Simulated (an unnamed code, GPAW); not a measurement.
Given: the input of a run of GPAW 26.7.0 (ASE script) on Ti3Nb. Atoms were shifted at random by some hundredths of an Å from the given cell, which wasn't relaxed again for these runs. The cell comes from a database or a generator and needn't be the stable form of this composition.

File run.py:

```python
from ase import Atoms
from ase.dft.bandgap import bandgap
from ase.io import write
from ase.units import GPa
from gpaw import GPAW, PW, setup_paths

setup_paths.insert(0, '.')

atoms = Atoms(['Nb', 'Ti', 'Ti', 'Ti'],
              cell=[[4.133433, 0.0, 0.0],
                    [0.0, 4.133433, 0.0],
                    [0.0, 0.0, 4.133433]],
              scaled_positions=[[-0.009619, 0.01413, 0.012447],
                                [0.488801, 0.491157, -0.001083],
                                [0.499139, -0.008297, 0.494991],
                                [-0.012563, 0.508831, 0.498862]],
              pbc=True)

calc = GPAW(mode=PW(600),
            xc='PBEsol',
            kpts={'size': (7, 7, 7), 'gamma': True},
            occupations={'name': 'fermi-dirac', 'width': 0.05},
            nbands=45,
            convergence={'density': 1e-05, 'energy': 1e-05},
            maxiter=150,
            txt='gpaw.txt')
atoms.calc = calc
energy = atoms.get_potential_energy()
forces = atoms.get_forces()
stress = atoms.get_stress()
calc.write('gs.gpw')
write('result.traj', atoms)
print(f'Energy: {energy:.6f} eV')
print('Forces (eV/A):')
print(forces.round(4))
print('Stress (GPa):', (stress / GPa).round(3))
print('Fermi level:', round(calc.get_fermi_level(), 4), 'eV')
print(f'Gap: {bandgap(calc)[0]:.4f} eV, direct: {bandgap(calc, direct=True)[0]:.4f} eV')
```

Potentials or basis: PAW data sets generated in the run's folder for this functional, pw.

Command:

```sh
$ gpaw-setup -f PBEsol Nb Ti
$ OMP_NUM_THREADS=1 python run.py
```

Question: Translate it to the unnamed code. Potentials or basis there: all-electron LAPW, scalar-relativistic.

Answer: As run (cutoffs and basis follow the program's own potentials, and thresholds, step limits or extra output files can differ):

The input input.yaml:

```yaml
crystal:
  lattice:
    - [4.133433, 0.0, 0.0]
    - [0.0, 4.133433, 0.0]
    - [0.0, 0.0, 4.133433]
  atoms:
    - { symbol: Nb, position: [-0.009619, 0.01413, 0.012447] }
    - { symbol: Ti, position: [0.488801, 0.491157, -0.001083] }
    - { symbol: Ti, position: [0.499139, -0.008297, 0.494991] }
    - { symbol: Ti, position: [-0.012563, 0.508831, 0.498862] }
kpoints:
  mp_grid: { grid: [7, 7, 7] }
scf:
  occupations: { method: fermi_dirac, width: 0.05 }
hamiltonian:
  xc: pbesol
  pseudopotentials: { kind: all_electron, lapw: { basis_error: 0.001 } }
output:
  forces: true
  stress: true
  eigenvalues: true
  populations: true
```

Potentials or basis: all-electron LAPW, scalar-relativistic.

Run with:

```console
$ dft run input.yaml --threads 2 --pin off --max-ram 8192MiB --backend cpu --events-out ev --progress --plain --runs-dir out
```

Both were run:

|  | GPAW | unnamed code |
| --- | --- | --- |
| Pressure | -5.2 GPa | -4.8 GPa |
| Largest force | 0.575 eV/Å | 0.574 eV/Å |

Where the unnamed code's input types no cutoff or centring, it takes its own default and a Γ-centred mesh.

Pressure is positive in compression.

Wall time with 4 atoms in the input: PBEsol single point in the unnamed code, 1.7 min on 2 threads of Arm Neoverse V2. Time covers all that its run computed. The hosts were shared, and the unnamed code was a development build.
